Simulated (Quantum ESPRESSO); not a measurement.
# TiNi (Pm-3m) in Quantum ESPRESSO: equation of state

How stiff is TiNi in PBE, and what volume does it want? The cell is scaled to several volumes.

All numbers are computed with Quantum ESPRESSO 7.5; they aren't measurements. Logs are shortened: lines on timing, memory, paths and dates and some standing lists are left out, and cuts for length are marked.

### Step 1. The structure

It takes space group Pm-3m (No. 221, cubic). The conventional cell has a = 2.988 Å, b = 2.988 Å, c = 2.988 Å, α = 90.00°, β = 90.00°, γ = 90.00°. Ni (site symmetry m-3m) is surrounded by 8 Ti at 2.59 Å. Ti (site symmetry m-3m) has 8 Ni at 2.59 Å as nearest neighbours.

The cell comes from a database or a generator and needn't be the stable form of this composition.

### Step 2. Single point, PBE, collinear spin, ferromagnetic start, 12.54 Å³/atom

Input file pw.in:

```
&CONTROL
  calculation = 'scf'
  prefix = 'pwscf'
  outdir = './tmp'
  pseudo_dir = './pseudo'
  tprnfor = .true.
  tstress = .true.
  disk_io = 'nowf'
/
&SYSTEM
  ibrav = 0
  nat = 2
  ntyp = 2
  ecutwfc = 55
  ecutrho = 440
  nbnd = 25
  occupations = 'smearing'
  smearing = 'fd'
  degauss = 0.00367493
  nspin = 2
  starting_magnetization(1) = 0.0556
  starting_magnetization(2) = 0.0833
/
&ELECTRONS
  conv_thr = 4d-10
  electron_maxstep = 120
  mixing_beta = 0.3
/
ATOMIC_SPECIES
Ni    58.6934 ni_pbe_v1.4.uspp.F.UPF
Ti    47.8670 ti_pbe_v1.4.uspp.F.UPF
CELL_PARAMETERS angstrom
   2.9270680729    0.0000000000    0.0000000000
   0.0000000000    2.9270680729    0.0000000000
   0.0000000000    0.0000000000    2.9270680729
ATOMIC_POSITIONS crystal
Ni     0.0000000000    0.0000000000    0.0000000000
Ti     0.5000000000    0.5000000000    0.5000000000
K_POINTS automatic
9 9 9 0 0 0
```

Potentials or basis: SSSP 1.3 efficiency PBE.

Command:

```bash
$ OMP_NUM_THREADS=1 pw.x -in pw.in > pw.out
```

pw.out:

```text
This program is part of the open-source Quantum ESPRESSO suite
     for quantum simulation of materials; please cite
[... 6 lines left out ...]
     using ibrav=0 with symmetry is DISCOURAGED, use correct ibrav instead

     Subspace diagonalization in iterative solution of the eigenvalue problem:
     a serial algorithm will be used

     G-vector sticks info
     --------------------
     sticks:   dense  smooth     PW     G-vecs:    dense   smooth      PW
     Sum        1085     545    177                26529     9315    1647

     Using Slab Decomposition

     bravais-lattice index     =            0
     lattice parameter (alat)  =       5.5314  a.u.
     unit-cell volume          =     169.2369 (a.u.)^3
     number of atoms/cell      =            2
     number of atomic types    =            2
     number of electrons       =        30.00
     number of Kohn-Sham states=           25
     kinetic-energy cutoff     =      55.0000  Ry
     charge density cutoff     =     440.0000  Ry
     scf convergence threshold =      4.0E-10
     mixing beta               =       0.3000
     number of iterations used =            8  plain     mixing
     Exchange-correlation=  SLA  PW   PBX  PBC
                           (   1   4   3   4   0   0   0)

     celldm(1)=   5.531357  celldm(2)=   0.000000  celldm(3)=   0.000000
     celldm(4)=   0.000000  celldm(5)=   0.000000  celldm(6)=   0.000000

     crystal axes: (cart. coord. in units of alat)
               a(1) = (   1.000000   0.000000   0.000000 )
               a(2) = (   0.000000   1.000000   0.000000 )
               a(3) = (   0.000000   0.000000   1.000000 )

     reciprocal axes: (cart. coord. in units 2 pi/alat)
               b(1) = (  1.000000  0.000000  0.000000 )
               b(2) = (  0.000000  1.000000  0.000000 )
               b(3) = (  0.000000  0.000000  1.000000 )

     PseudoPot. # 1 for Ni read from file:
     ni_pbe_v1.4.uspp.F.UPF
     Pseudo is Ultrasoft + core correction, Zval = 18.0
     Generated by new atomic code, or converted to UPF format
     Using radial grid of  865 points,  6 beta functions with:
                l(1) =   0
                l(2) =   0
                l(3) =   1
                l(4) =   1
                l(5) =   2
                l(6) =   2
     Q(r) pseudized with 10 coefficients,  rinner =    0.980   0.980   0.980
                                                       0.980   0.980

     PseudoPot. # 2 for Ti read from file:
     ti_pbe_v1.4.uspp.F.UPF
     Pseudo is Ultrasoft + core correction, Zval = 12.0
     Generated by new atomic code, or converted to UPF format
     Using radial grid of  851 points,  6 beta functions with:
                l(1) =   0
                l(2) =   0
                l(3) =   1
                l(4) =   1
                l(5) =   2
                l(6) =   2
     Q(r) pseudized with  6 coefficients,  rinner =    1.000   1.000   1.000
                                                       1.000   1.000

     atomic species   valence    mass     pseudopotential
     Ni               18.00    58.69340     Ni( 1.00)
     Ti               12.00    47.86700     Ti( 1.00)

     Starting magnetic structure
     atomic species   magnetization
     Ni              0.056
     Ti              0.083

     48 Sym. Ops., with inversion, found

   Cartesian axes

     site n.     atom                  positions (alat units)
         1        Ni     tau(   1) = (   0.0000000   0.0000000   0.0000000  )
         2        Ti     tau(   2) = (   0.5000000   0.5000000   0.5000000  )

     number of k points=    35  Fermi-Dirac smearing, width (Ry)=  0.0037
                       cart. coord. in units 2pi/alat
        k(    1) = (   0.0000000   0.0000000   0.0000000), wk =   0.0013717
        k(    2) = (   0.0000000   0.0000000   0.1111111), wk =   0.0082305
        k(    3) = (   0.0000000   0.0000000   0.2222222), wk =   0.0082305
        k(    4) = (   0.0000000   0.0000000   0.3333333), wk =   0.0082305
        k(    5) = (   0.0000000   0.0000000   0.4444444), wk =   0.0082305
        k(    6) = (   0.0000000   0.1111111   0.1111111), wk =   0.0164609
[... 27 lines left out ...]
        k(   34) = (   0.3333333   0.4444444   0.4444444), wk =   0.0329218
        k(   35) = (   0.4444444   0.4444444   0.4444444), wk =   0.0109739

     Dense  grid:    26529 G-vectors     FFT dimensions: (  40,  40,  40)

     Smooth grid:     9315 G-vectors     FFT dimensions: (  27,  27,  27)

     Check: negative core charge=   -0.000011
     Generating pointlists ...
     new r_m :   0.3572 (alat units)  1.9760 (a.u.) for type    1
     new r_m :   0.3572 (alat units)  1.9760 (a.u.) for type    2

     Initial potential from superposition of free atoms

     starting charge      27.0000, renormalised to      30.0000

     negative rho (up, down):  7.906E-04 6.690E-04
     Starting wfcs are   23 randomized atomic wfcs +    2 random wfcs

     Self-consistent Calculation

     iteration #  1     ecut=    55.00 Ry     beta= 0.30
     Davidson diagonalization with overlap
     ethr =  1.00E-02,  avg # of iterations =  4.9

     negative rho (up, down):  1.623E-04 1.476E-04

     total energy              =    -443.26684717 Ry
     estimated scf accuracy    <      64.71735636 Ry

     total magnetization       =     0.36 Bohr mag/cell
     absolute magnetization    =     0.36 Bohr mag/cell

     iteration #  2     ecut=    55.00 Ry     beta= 0.30
     Davidson diagonalization with overlap
     ethr =  1.00E-02,  avg # of iterations =  3.0

     negative rho (up, down):  2.060E-04 1.930E-04

     total energy              =    -463.29993636 Ry
     estimated scf accuracy    <      21.90147453 Ry

     total magnetization       =     0.18 Bohr mag/cell
     absolute magnetization    =     0.18 Bohr mag/cell

     iteration #  3     ecut=    55.00 Ry     beta= 0.30
     Davidson diagonalization with overlap
     ethr =  1.00E-02,  avg # of iterations =  2.0

     negative rho (up, down):  2.428E-04 2.715E-04
[... 292 lines left out ...]
     total magnetization       =    -0.00 Bohr mag/cell
     absolute magnetization    =     0.00 Bohr mag/cell

     iteration # 28     ecut=    55.00 Ry     beta= 0.30
     Davidson diagonalization with overlap
     ethr =  9.84E-12,  avg # of iterations =  1.9

     negative rho (up, down):  3.161E-04 3.154E-04

     total energy              =    -462.57520842 Ry
     estimated scf accuracy    <          5.2E-10 Ry

     total magnetization       =    -0.00 Bohr mag/cell
     absolute magnetization    =     0.00 Bohr mag/cell

     iteration # 29     ecut=    55.00 Ry     beta= 0.30
     Davidson diagonalization with overlap
     ethr =  1.72E-12,  avg # of iterations =  2.0

     negative rho (up, down):  3.160E-04 3.155E-04

     Magnetic moment per site  (integrated on atomic sphere of radius R)
     atom   1 (R=0.357)  charge= 16.9269  magn= -0.0002
     atom   2 (R=0.357)  charge=  9.9649  magn= -0.0003

     End of self-consistent calculation

 ------ SPIN UP ------------

          k = 0.0000 0.0000 0.0000 (  1189 PWs)   bands (ev):

   -86.0981 -46.4882 -46.4882 -46.4882 -39.3769 -15.4687 -15.4687 -15.4687
     9.4974  13.3742  13.3742  15.4795  15.4795  15.4795  18.1278  18.1278
    20.4754  20.4754  20.4754  26.7289  26.7289  26.7289  33.4406  33.4406
    37.5584

          k = 0.0000 0.0000 0.1111 (  1185 PWs)   bands (ev):

   -86.0980 -46.4906 -46.4880 -46.4880 -39.3718 -15.5133 -15.4655 -15.4655
     9.7530  13.4790  13.4857  15.4619  15.4619  15.5156  18.0142  18.1700
    20.1317  20.1317  20.4306  25.6243  27.3205  27.3205  33.2658  34.0859
    38.3758

          k = 0.0000 0.0000 0.2222 (  1165 PWs)   bands (ev):

   -86.0977 -46.4966 -46.4875 -46.4875 -39.3587 -15.6248 -15.4574 -15.4574
    10.4849  13.7517  13.7746  15.4222  15.4222  15.6101  17.6937  18.1878
    19.4130  19.4130  20.3139  23.6716  28.7891  28.7891  32.8042  34.5982
    37.6867

          k = 0.0000 0.0000 0.3333 (  1177 PWs)   bands (ev):

   -86.0973 -46.5035 -46.4870 -46.4870 -39.3438 -15.7497 -15.4481 -15.4481
    11.5824  13.9718  14.1915  15.3868  15.3868  15.7236  17.2440  17.8351
    18.7450  18.7450  20.1749  22.2822  30.7229  30.7229  32.2726  34.6595
    37.1390

          k = 0.0000 0.0000 0.4444 (  1169 PWs)   bands (ev):
[... 195 lines left out ...]
          k = 0.3333 0.3333 0.4444 (  1159 PWs)   bands (ev):

   -86.0954 -46.5036 -46.4992 -46.4990 -39.2800 -15.7533 -15.6717 -15.6701
    14.2127  14.2966  14.6354  14.8409  14.8816  15.6282  16.7550  17.1525
    19.7890  20.3781  22.3820  23.9195  26.1566  27.2487  28.9945  29.8793
    31.6728

          k = 0.3333 0.4444 0.4444 (  1147 PWs)   bands (ev):

   -86.0952 -46.5031 -46.5030 -46.4987 -39.2718 -15.7444 -15.7438 -15.6630
    14.2864  14.3677  14.5659  14.6487  15.5832  15.5864  16.5301  16.7908
    20.1213  20.8362  23.3813  24.3166  25.2320  26.8471  28.3611  30.0352
    30.2563

          k = 0.4444 0.4444 0.4444 (  1145 PWs)   bands (ev):

   -86.0949 -46.5027 -46.5026 -46.5026 -39.2634 -15.7363 -15.7359 -15.7359
    14.4832  14.5962  14.5962  15.2199  15.2363  15.2363  16.4371  16.4371
    20.8724  20.8724  24.4097  24.8800  25.9372  25.9372  28.2875  28.2875
    28.9462

 ------ SPIN DOWN ----------

          k = 0.0000 0.0000 0.0000 (  1189 PWs)   bands (ev):

   -86.0983 -46.4884 -46.4884 -46.4884 -39.3773 -15.4691 -15.4691 -15.4691
     9.4971  13.3738  13.3738  15.4794  15.4794  15.4794  18.1273  18.1273
    20.4750  20.4750  20.4750  26.7286  26.7286  26.7286  33.4402  33.4402
    37.5580

          k = 0.0000 0.0000 0.1111 (  1185 PWs)   bands (ev):

   -86.0982 -46.4908 -46.4882 -46.4882 -39.3722 -15.5136 -15.4659 -15.4659
     9.7527  13.4787  13.4854  15.4617  15.4617  15.5154  18.0137  18.1696
    20.1314  20.1314  20.4302  25.6239  27.3202  27.3202  33.2655  34.0855
    38.3754

          k = 0.0000 0.0000 0.2222 (  1165 PWs)   bands (ev):

   -86.0979 -46.4968 -46.4877 -46.4877 -39.3591 -15.6252 -15.4578 -15.4578
    10.4846  13.7513  13.7743  15.4220  15.4220  15.6099  17.6932  18.1874
    19.4127  19.4127  20.3135  23.6712  28.7887  28.7887  32.8038  34.5978
    37.6862

          k = 0.0000 0.0000 0.3333 (  1177 PWs)   bands (ev):

   -86.0975 -46.5037 -46.4871 -46.4871 -39.3442 -15.7501 -15.4485 -15.4485
    11.5820  13.9714  14.1912  15.3867  15.3867  15.7235  17.2435  17.8347
    18.7447  18.7447  20.1746  22.2818  30.7225  30.7225  32.2723  34.6591
    37.1385

          k = 0.0000 0.0000 0.4444 (  1169 PWs)   bands (ev):
[... 195 lines left out ...]
          k = 0.3333 0.3333 0.4444 (  1159 PWs)   bands (ev):

   -86.0956 -46.5038 -46.4994 -46.4992 -39.2804 -15.7537 -15.6721 -15.6705
    14.2124  14.2963  14.6352  14.8406  14.8813  15.6279  16.7547  17.1522
    19.7886  20.3776  22.3817  23.9191  26.1563  27.2483  28.9941  29.8790
    31.6724

          k = 0.3333 0.4444 0.4444 (  1147 PWs)   bands (ev):

   -86.0954 -46.5033 -46.5032 -46.4989 -39.2722 -15.7448 -15.7442 -15.6634
    14.2861  14.3675  14.5657  14.6485  15.5829  15.5860  16.5298  16.7905
    20.1208  20.8357  23.3810  24.3162  25.2318  26.8466  28.3608  30.0348
    30.2559

          k = 0.4444 0.4444 0.4444 (  1145 PWs)   bands (ev):

   -86.0952 -46.5029 -46.5028 -46.5028 -39.2638 -15.7367 -15.7363 -15.7363
    14.4830  14.5960  14.5960  15.2195  15.2360  15.2360  16.4368  16.4368
    20.8720  20.8720  24.4094  24.8796  25.9367  25.9367  28.2871  28.2871
    28.9458

     the Fermi energy is    17.6672 ev

!    total energy              =    -462.57520843 Ry
     estimated scf accuracy    <          1.9E-10 Ry
     smearing contrib. (-TS)   =      -0.00201546 Ry
     internal energy E=F+TS    =    -462.57319296 Ry

     The total energy is F=E-TS. E is the sum of the following terms:
     one-electron contribution =    -246.12730249 Ry
     hartree contribution      =     139.96075014 Ry
     xc contribution           =     -53.71571727 Ry
     ewald contribution        =    -302.69092334 Ry

     total magnetization       =    -0.00 Bohr mag/cell
     absolute magnetization    =     0.00 Bohr mag/cell

     convergence has been achieved in  29 iterations

     negative rho (up, down):  3.160E-04 3.155E-04

     Forces acting on atoms (cartesian axes, Ry/au):

     atom    1 type  1   force =     0.00000000    0.00000000    0.00000000
     atom    2 type  2   force =     0.00000000    0.00000000    0.00000000

     Total force =     0.000000     Total SCF correction =     0.000000

     Computing stress (Cartesian axis) and pressure

     negative rho (up, down):  3.160E-04 3.155E-04
          total   stress  (Ry/bohr**3)                   (kbar)     P=      159.43
   0.00108378   0.00000000   0.00000000          159.43        0.00        0.00
   0.00000000   0.00108378   0.00000000            0.00      159.43        0.00
   0.00000000   0.00000000   0.00108378            0.00        0.00      159.43

=------------------------------------------------------------------------------=
   JOB DONE.
=------------------------------------------------------------------------------=
```

Run time: 58 s. Hardware: 1 thread of Intel Xeon 6975P-C (Granite Rapids), shared host; peak memory 0.18 GiB.

What came out:

| Property | Result |
| --- | --- |
| Free energy | -6293.6563 eV |
| Pressure | 15.9 GPa |
| Band gap on the k mesh | none (metal or under the smearing width) |
| Net moment | 0.00 μB per cell |
| Absolute moment | 0.00 μB per cell |
| Valence electrons inside the program's atomic spheres | Ni 16.93; Ti 9.96 |

### Step 3. Single point, PBE, collinear spin, ferromagnetic start, 12.81 Å³/atom

Edit pw.in of step 2 so:

```diff
@@ -32,5 +32,5 @@
 CELL_PARAMETERS angstrom
-   2.9270680729    0.0000000000    0.0000000000
-   0.0000000000    2.9270680729    0.0000000000
-   0.0000000000    0.0000000000    2.9270680729
+   2.9476819075    0.0000000000    0.0000000000
+   0.0000000000    2.9476819075    0.0000000000
+   0.0000000000    0.0000000000    2.9476819075
 ATOMIC_POSITIONS crystal
```

Potentials or basis: SSSP 1.3 efficiency PBE.

Command:

```bash
$ OMP_NUM_THREADS=1 pw.x -in pw.in > pw.out
```

It took 52 s on 1 thread of Intel Xeon 6975P-C (Granite Rapids), shared host; peak memory 0.18 GiB.

The run converged. Its results:

```
Free energy                                           : -6293.7022 eV
Pressure                                              : 11.4 GPa
Band gap on the k mesh                                : none (metal or under the smearing width)
Net moment                                            : 0.00 μB per cell
Absolute moment                                       : 0.00 μB per cell
Valence electrons inside the program's atomic spheres : Ni 16.94; Ti 9.98
```

### Step 4. Single point, PBE, collinear spin, ferromagnetic start, 13.07 Å³/atom

Edit pw.in of step 3 so:

```diff
@@ -32,5 +32,5 @@
 CELL_PARAMETERS angstrom
-   2.9476819075    0.0000000000    0.0000000000
-   0.0000000000    2.9476819075    0.0000000000
-   0.0000000000    0.0000000000    2.9476819075
+   2.9680113906    0.0000000000    0.0000000000
+   0.0000000000    2.9680113906    0.0000000000
+   0.0000000000    0.0000000000    2.9680113906
 ATOMIC_POSITIONS crystal
```

Command:

```bash
$ OMP_NUM_THREADS=1 pw.x -in pw.in > pw.out
```

Run time: 65 s. Hardware: 1 thread of Intel Xeon 6975P-C (Granite Rapids), shared host; peak memory 0.18 GiB.

It converged, with:

- Free energy: -6293.7338 eV
- Pressure: 7.3 GPa
- Band gap on the k mesh: none (metal or under the smearing width)
- Net moment: 0.00 μB per cell
- Absolute moment: 0.00 μB per cell
- Valence electrons inside the program's atomic spheres: Ni 16.96; Ti 9.99

### Step 5. Single point, PBE, collinear spin, ferromagnetic start, 13.34 Å³/atom

Edit pw.in of step 4 so:

```diff
@@ -32,5 +32,5 @@
 CELL_PARAMETERS angstrom
-   2.9680113906    0.0000000000    0.0000000000
-   0.0000000000    2.9680113906    0.0000000000
-   0.0000000000    0.0000000000    2.9680113906
+   2.9880661300    0.0000000000    0.0000000000
+   0.0000000000    2.9880661300    0.0000000000
+   0.0000000000    0.0000000000    2.9880661300
 ATOMIC_POSITIONS crystal
```

Command:

```bash
$ OMP_NUM_THREADS=1 pw.x -in pw.in > pw.out
```

Run time: 60 s. Hardware: 1 thread of Intel Xeon 6975P-C (Granite Rapids), shared host; peak memory 0.18 GiB.

It converged, with:

```
Free energy                                           : -6293.7524 eV
Pressure                                              : 3.7 GPa
Band gap on the k mesh                                : none (metal or under the smearing width)
Net moment                                            : 0.00 μB per cell
Absolute moment                                       : 0.00 μB per cell
Valence electrons inside the program's atomic spheres : Ni 16.98; Ti 10.00
```

### Step 6. Single point, PBE, collinear spin, ferromagnetic start, 13.61 Å³/atom

Edit pw.in of step 5 so:

```diff
@@ -32,5 +32,5 @@
 CELL_PARAMETERS angstrom
-   2.9880661300    0.0000000000    0.0000000000
-   0.0000000000    2.9880661300    0.0000000000
-   0.0000000000    0.0000000000    2.9880661300
+   3.0078552241    0.0000000000    0.0000000000
+   0.0000000000    3.0078552241    0.0000000000
+   0.0000000000    0.0000000000    3.0078552241
 ATOMIC_POSITIONS crystal
```

Potentials or basis: SSSP 1.3 efficiency PBE.

Command:

```bash
$ OMP_NUM_THREADS=1 pw.x -in pw.in > pw.out
```

Run time: 61 s. Hardware: 1 thread of Intel Xeon 6975P-C (Granite Rapids), shared host; peak memory 0.19 GiB.

The run converged. Its results:

* Free energy: -6293.7594 eV
* Pressure: 0.3 GPa
* Band gap on the k mesh: none (metal or under the smearing width)
* Net moment: 0.00 μB per cell
* Absolute moment: 0.00 μB per cell
* Valence electrons inside the program's atomic spheres: Ni 16.99; Ti 10.01

### Step 7. Single point, PBE, collinear spin, ferromagnetic start, 13.87 Å³/atom

Edit pw.in of step 6 so:

```diff
@@ -32,5 +32,5 @@
 CELL_PARAMETERS angstrom
-   3.0078552241    0.0000000000    0.0000000000
-   0.0000000000    3.0078552241    0.0000000000
-   0.0000000000    0.0000000000    3.0078552241
+   3.0273872988    0.0000000000    0.0000000000
+   0.0000000000    3.0273872988    0.0000000000
+   0.0000000000    0.0000000000    3.0273872988
 ATOMIC_POSITIONS crystal
```

Command:

```bash
$ OMP_NUM_THREADS=1 pw.x -in pw.in > pw.out
```

It took 62 s on 1 thread of Intel Xeon 6975P-C (Granite Rapids), shared host; peak memory 0.19 GiB.

It converged, with:

- Free energy: -6293.7558 eV
- Pressure: -2.7 GPa
- Band gap on the k mesh: none (metal or under the smearing width)
- Net moment: 0.00 μB per cell
- Absolute moment: 0.00 μB per cell
- Valence electrons inside the program's atomic spheres: Ni 17.01; Ti 10.02

(Part 1 of 2 ends here.)
